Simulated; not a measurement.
**C4H8: up Jacob's ladder to CCSD(T)**

How much do the methods differ for C4H8? The plan is to run it at one geometry with functionals of several rungs and with coupled cluster, and see how far each lands from CCSD(T) at the basis-set limit for the atomisation energy.

Program: an electronic-structure code, Gaussian basis. Level of theory: functionals in def2-TZVPP, the program's frozen cores in correlated methods. These are calculated values, not measurements.

Levels to be run: LDA (SPW92), PBE-D4, revPBE-D4, BLYP-D4, r2SCAN-D4, B97M-V, PBE0-D4, B3LYP-D4, r2SCANh-D4, r2SCAN0-D4, HSE06-D4, BHLYP-D4, CAM-B3LYP-D4, LC-ωPBE, ωB97X-V, ωB97M-V, B2PLYP, PBE-QIDH; CCSD(T)/def2-SVP; CCSD(T)/def2-TZVPP; MP2/def2-QZVPP; extrapolation to the limit; RPA on PBE.

## 1. Structure used throughout

An earlier PBE0-D4 in a triple-zeta def2 set relaxation fixed the geometry.

SMILES `C=CCC`, 12 atoms, charge 0, spin multiplicity 1.

Atoms are counted from 1 here; the program's logs count them from 0.

Bond lengths: C1–C2 1.325 Å, C1–H5 1.086 Å, C1–H6 1.084 Å, C2–C3 1.492 Å, C2–H7 1.090 Å, C3–C4 1.525 Å, C3–H8 1.094 Å, C3–H9 1.097 Å, C4–H10 1.093 Å, C4–H11 1.092 Å, C4–H12 1.092 Å. Angles: C2–C1–H5 121.3°, C2–C1–H6 121.7°, H5–C1–H6 117.0°, C1–C2–C3 125.3°, C1–C2–H7 118.9°, C3–C2–H7 115.8°, C2–C3–C4 112.5°, C2–C3–H8 109.5°, C2–C3–H9 109.0°, C4–C3–H8 110.2°, C4–C3–H9 108.9°, H8–C3–H9 106.6°, C3–C4–H10 111.1°, C3–C4–H11 110.9°, C3–C4–H12 111.2°, H10–C4–H11 107.6°, H10–C4–H12 107.8°, H11–C4–H12 108.2°.

## 2. LDA

This LDA is Slater exchange with PW92 correlation.

in.yaml

```yaml
crystal:
  periodic: [false, false, false]
  atoms:
    - {symbol: C, position_ang: [-0.102820, 1.905049, 0.560816]}
    - {symbol: C, position_ang: [0.327746, 0.889723, -0.174341]}
    - {symbol: C, position_ang: [-0.446012, -0.352511, -0.465498]}
    - {symbol: C, position_ang: [0.258203, -1.608246, 0.036176]}
    - {symbol: H, position_ang: [-1.092937, 1.899246, 1.007066]}
    - {symbol: H, position_ang: [0.512947, 2.778311, 0.742331]}
    - {symbol: H, position_ang: [1.329976, 0.935054, -0.599684]}
    - {symbol: H, position_ang: [-1.442261, -0.274832, -0.019606]}
    - {symbol: H, position_ang: [-0.592953, -0.436875, -1.549356]}
    - {symbol: H, position_ang: [1.253248, -1.704576, -0.406514]}
    - {symbol: H, position_ang: [0.380182, -1.578982, 1.121328]}
    - {symbol: H, position_ang: [-0.308319, -2.506659, -0.218816]}
basis:
  gaussian: {orbitals: def2-TZVPP}
hamiltonian: {xc: lda}
output: {orbitals: {seedname: orbitals}}
```

After this run come: PBE-D4 (GGA); revPBE-D4 (GGA); BLYP-D4 (GGA); r2SCAN-D4 (meta-GGA); B97M-V (meta-GGA); PBE0-D4 (hybrid); B3LYP-D4 (hybrid); r2SCANh-D4 (hybrid); r2SCAN0-D4 (hybrid); HSE06-D4 (hybrid); BHLYP-D4 (hybrid); CAM-B3LYP-D4 (range-separated); LC-ωPBE-D4 (range-separated); ωB97X-V (range-separated); ωB97M-V (range-separated); B2PLYP (double hybrid); PBE-QIDH (double hybrid); CCSD(T) in def2-SVP; CCSD(T) in def2-TZVPP; MP2 in def2-QZVPP; RPA on PBE orbitals.

Q: Predict the results of all the runs planned. Wanted: atomisation energy, CCSD(T)/CBS; farthest beyond LDA; mean size of error, GGA; mean size of error, meta-GGA; mean size of error, hybrid; mean size of error, range-separated; mean size of error, double hybrid; gap, smallest and largest; T1 diagnostic.

**Answer**, as computed:

| quantity | value |
| --- | --- |
| atomisation energy, CCSD(T)/CBS | 4828.2 kJ/mol |
| functionals within 24.1 kJ/mol (0.5 %) | revPBE-D4, BLYP-D4, r2SCAN-D4, B97M-V, B3LYP-D4, r2SCANh-D4, LC-ωPBE, ωB97X-V, ωB97M-V, PBE-QIDH |
| farthest beyond LDA | BHLYP-D4 (-94.8 kJ/mol) |
| mean size of error, GGA | 36.4 kJ/mol |
| mean size of error, meta-GGA | 11.4 kJ/mol |
| mean size of error, hybrid | 37.0 kJ/mol |
| mean size of error, range-separated | 11.8 kJ/mol |
| mean size of error, double hybrid | 18.1 kJ/mol |
| gap, smallest and largest | 5.54 eV (LDA (SPW92)), 12.85 eV (LC-ωPBE) |
| T1 diagnostic | 0.0096 |
| triples share of the correlation energy | 3.9 % |

In words: The LDA atomisation energy is off by 628.1 kJ/mol (13 %): it overbinds. PBE-D4 is off by +94.0 kJ/mol. Double hybrids carry the basis error of their MP2 part in triple zeta, and no dispersion term here, so their miss is partly the set-up's. The rungs meta-GGA, range-separated, double hybrid miss on average by less than the doubt on the reference (24.1 kJ/mol), so they tie. The reference freezes the cores and leaves out relativity and excitations past (T), so misses under about 24.1 kJ/mol can't be ranked. Hartree-Fock recovers 76 % of the binding; the rest is correlation. CCSD(T) in def2-SVP is off by -169.4 kJ/mol, which most functionals beat. Orbital gaps span 5.5 to 12.9 eV; exact exchange widens them. Against the measured enthalpy of formation, CCSD(T)/CBS is off by +10.1 kJ/mol and PBE-D4 by -83.9 kJ/mol. Left out at every level are anharmonicity, which would lower the calculated values a little, and the spin-orbit lowering of the C atoms, which would raise them a little; core-valence correlation, missing in the reference, would lower it.

**Sources of the measured values.**

From Active Thermochemical Tables 1.112, for the gas of C4H8 at 298.15 K: enthalpy of formation -0.03 ± 0.48 kJ/mol.

Cost: 23 of the runs behind this (inputs of 12 atoms) took 0.9 s to 1.8 min of wall time each (median 2.9 s), on 2 threads (processor not recorded). Among them: revPBE-D4/def2-TZVPP single point, 1.5 s; LC-wPBE-D4/def2-TZVPP single point, 1.9 s; CAM-B3LYP-D4/def2-TZVPP single point, 2.2 s; B3LYP-D4/def2-TZVPP single point, 3 s; B97M-V/def2-TZVPP single point, 5.5 s; PBE0-D4/def2-TZVP vibrational analysis, 1.8 min. The times give a sense of scale, and aren't a controlled comparison. The program was a development build.
